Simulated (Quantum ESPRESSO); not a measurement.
# FeSi2 (Linzhiite) (P4/mmm) in Quantum ESPRESSO: notebook, part 2 of 2

Quantum ESPRESSO 7.5.

## Step 3: Single point, LDA, collinear spin, ferromagnetic start, 11.82 Å³/atom

The input, pw.in:

```
&CONTROL
  calculation = 'scf'
  prefix = 'pwscf'
  outdir = './tmp'
  pseudo_dir = './pseudo'
  tstress = .true.
  disk_io = 'nowf'
/
&SYSTEM
  ibrav = 0
  nat = 3
  ntyp = 2
  ecutwfc = 56
  ecutrho = 448
  nbnd = 22
  occupations = 'smearing'
  smearing = 'fd'
  degauss = 0.00367493
  nspin = 2
  starting_magnetization(1) = 0.1875
  starting_magnetization(2) = 0
/
&ELECTRONS
  conv_thr = 6d-10
  electron_maxstep = 120
  mixing_beta = 0.3
/
ATOMIC_SPECIES
Fe    55.8450 fe_lda_v1.5.uspp.F.UPF
Si    28.0850 si_lda_v1.uspp.F.UPF
CELL_PARAMETERS angstrom
   2.6477252830    0.0000000000    0.0000000000
   0.0000000000    2.6477252830    0.0000000000
   0.0000000000    0.0000000000    5.0586942069
ATOMIC_POSITIONS crystal
Fe     0.0000000000    0.0000000000    0.0000000000
Si     0.5000000000    0.5000000000    0.7300000000
Si     0.5000000000    0.5000000000    0.2700000000
K_POINTS automatic
10 10 5 0 0 0
```

Potentials or basis: GBRV 1.5 LDA.

Started as:

```console
OMP_NUM_THREADS=1 mpirun -n 2 pw.x -nk 2 -in pw.in > pw.out
```

It converged, with:

```
Free energy                                           : -3669.3218 eV
Pressure                                              : 2.6 GPa
Band gap on the k mesh                                : none (metal or under the smearing width)
Net moment                                            : 0.00 μB per cell
Absolute moment                                       : 0.00 μB per cell
Valence electrons inside the program's atomic spheres : Fe 14.42; Si 1.83
```

Caveat: the starting moments collapsed, and a magnetic state may lie lower.

## Step 4: Single point, LDA, collinear spin, ferromagnetic start, 12.07 Å³/atom

pw.in: that of step 3 with these lines changed.

```diff
@@ -31,5 +31,5 @@
 CELL_PARAMETERS angstrom
-   2.6477252830    0.0000000000    0.0000000000
-   0.0000000000    2.6477252830    0.0000000000
-   0.0000000000    0.0000000000    5.0586942069
+   2.6659860344    0.0000000000    0.0000000000
+   0.0000000000    2.6659860344    0.0000000000
+   0.0000000000    0.0000000000    5.0935828556
 ATOMIC_POSITIONS crystal
```

Started as:

```console
OMP_NUM_THREADS=1 mpirun -n 2 pw.x -nk 2 -in pw.in > pw.out
```

The run converged. Its results:

```
Free energy                                           : -3669.3235 eV
Pressure                                              : -1.8 GPa
Band gap on the k mesh                                : none (metal or under the smearing width)
Net moment                                            : 0.00 μB per cell
Absolute moment                                       : 0.00 μB per cell
Valence electrons inside the program's atomic spheres : Fe 14.44; Si 1.84
```

Caveat: the starting moments collapsed, and a magnetic state may lie lower.

## Step 5: Single point, LDA, collinear spin, ferromagnetic start, 12.31 Å³/atom

pw.in: that of step 4 with these lines changed.

```diff
@@ -31,5 +31,5 @@
 CELL_PARAMETERS angstrom
-   2.6659860344    0.0000000000    0.0000000000
-   0.0000000000    2.6659860344    0.0000000000
-   0.0000000000    0.0000000000    5.0935828556
+   2.6840000000    0.0000000000    0.0000000000
+   0.0000000000    2.6840000000    0.0000000000
+   0.0000000000    0.0000000000    5.1280000000
 ATOMIC_POSITIONS crystal
```

Started as:

```console
OMP_NUM_THREADS=1 mpirun -n 2 pw.x -nk 2 -in pw.in > pw.out
```

The run converged. Its results:

```yaml
Free_energy: -3669.3058 eV
Pressure: -5.8 GPa
Band_gap_on_the_k_mesh: none (metal or under the smearing width)
Net_moment: 0.00 μB per cell
Absolute_moment: 0.00 μB per cell
Valence_electrons_inside_the_program's_atomic_spheres: Fe 14.45; Si 1.86
```

Caveat: the starting moments collapsed, and a magnetic state may lie lower.

## Step 6: Single point, LDA, collinear spin, ferromagnetic start, 12.56 Å³/atom

pw.in: that of step 5 with these lines changed.

```diff
@@ -31,5 +31,5 @@
 CELL_PARAMETERS angstrom
-   2.6840000000    0.0000000000    0.0000000000
-   0.0000000000    2.6840000000    0.0000000000
-   0.0000000000    0.0000000000    5.1280000000
+   2.7017753525    0.0000000000    0.0000000000
+   0.0000000000    2.7017753525    0.0000000000
+   0.0000000000    0.0000000000    5.1619612546
 ATOMIC_POSITIONS crystal
```

Potentials or basis: GBRV 1.5 LDA.

Started as:

```console
OMP_NUM_THREADS=1 mpirun -n 2 pw.x -nk 2 -in pw.in > pw.out
```

The run converged. Its results:

* Free energy: -3669.2708 eV
* Pressure: -9.3 GPa
* Band gap on the k mesh: none (metal or under the smearing width)
* Net moment: 0.00 μB per cell
* Absolute moment: 0.00 μB per cell
* Valence electrons inside the program's atomic spheres: Fe 14.47; Si 1.87

Caveat: the starting moments collapsed, and a magnetic state may lie lower.

## Step 7: Single point, LDA, collinear spin, ferromagnetic start, 12.81 Å³/atom

pw.in: that of step 6 with these lines changed.

```diff
@@ -31,5 +31,5 @@
 CELL_PARAMETERS angstrom
-   2.7017753525    0.0000000000    0.0000000000
-   0.0000000000    2.7017753525    0.0000000000
-   0.0000000000    0.0000000000    5.1619612546
+   2.7193198399    0.0000000000    0.0000000000
+   0.0000000000    2.7193198399    0.0000000000
+   0.0000000000    0.0000000000    5.1954814228
 ATOMIC_POSITIONS crystal
```

Started as:

```console
OMP_NUM_THREADS=1 mpirun -n 2 pw.x -nk 2 -in pw.in > pw.out
```

The run converged. Its results:

* Free energy: -3669.2206 eV
* Pressure: -12.4 GPa
* Band gap on the k mesh: none (metal or under the smearing width)
* Net moment: 0.00 μB per cell
* Absolute moment: 0.00 μB per cell
* Valence electrons inside the program's atomic spheres: Fe 14.49; Si 1.89

Caveat: the starting moments collapsed, and a magnetic state may lie lower.

## Step 8: Single point, LDA, collinear spin, ferromagnetic start, 13.05 Å³/atom

pw.in: that of step 7 with these lines changed.

```diff
@@ -31,5 +31,5 @@
 CELL_PARAMETERS angstrom
-   2.7193198399    0.0000000000    0.0000000000
-   0.0000000000    2.7193198399    0.0000000000
-   0.0000000000    0.0000000000    5.1954814228
+   2.7366408154    0.0000000000    0.0000000000
+   0.0000000000    2.7366408154    0.0000000000
+   0.0000000000    0.0000000000    5.2285745534
 ATOMIC_POSITIONS crystal
```

Started as:

```console
OMP_NUM_THREADS=1 mpirun -n 2 pw.x -nk 2 -in pw.in > pw.out
```

The run converged. Its results:

- Free energy: -3669.1568 eV
- Pressure: -15.2 GPa
- Band gap on the k mesh: none (metal or under the smearing width)
- Net moment: 0.00 μB per cell
- Absolute moment: 0.00 μB per cell
- Valence electrons inside the program's atomic spheres: Fe 14.50; Si 1.90

Caveat: the starting moments collapsed, and a magnetic state may lie lower.

## Step 9: Equation of state, LDA, collinear spin, ferromagnetic start

Potentials or basis: GBRV 1.5 LDA.

This step only gathers the single runs of the series.

What came out:

- Equilibrium volume: 11.96 Å³/atom
- Bulk modulus at fixed shape and positions: 214 GPa
- Pressure derivative of the bulk modulus: 4.8

Energy against volume, from the lowest point:
```
volume (Å³/atom)  energy (meV/atom)
          11.575               8.33
          11.821               0.55
          12.068               0.00
          12.314               5.90
          12.560              17.57
          12.806              34.31
          13.053              55.55
```

Caveat: the cell was scaled at fixed shape and fractional positions, which overstates the stiffness of a crystal with free parameters, most of all of layers and chains.

## Step 10: For comparison

An earlier run on the cell as given: functional PBE; potentials or basis SSSP 1.3 efficiency PBE; cutoff 871 eV; density cutoff 10640 eV; k mesh 10 × 10 × 5; occupations fermi-dirac, width 0.05 eV; collinear spin, ferromagnetic start; starting moments [3.0, 0.0, 0.0] μB.

- Pressure: 3.2 GPa
- Largest force: 0.493 eV/Å
- Band gap on the k mesh: none (metal or under the smearing width)
- Net moment: 0.10 μB per cell
- Absolute moment: 0.13 μB per cell
- Site moments: Fe +0.10; Si -0.00 μB
- Valence electrons inside the program's atomic spheres: Fe 14.44; Si 1.85
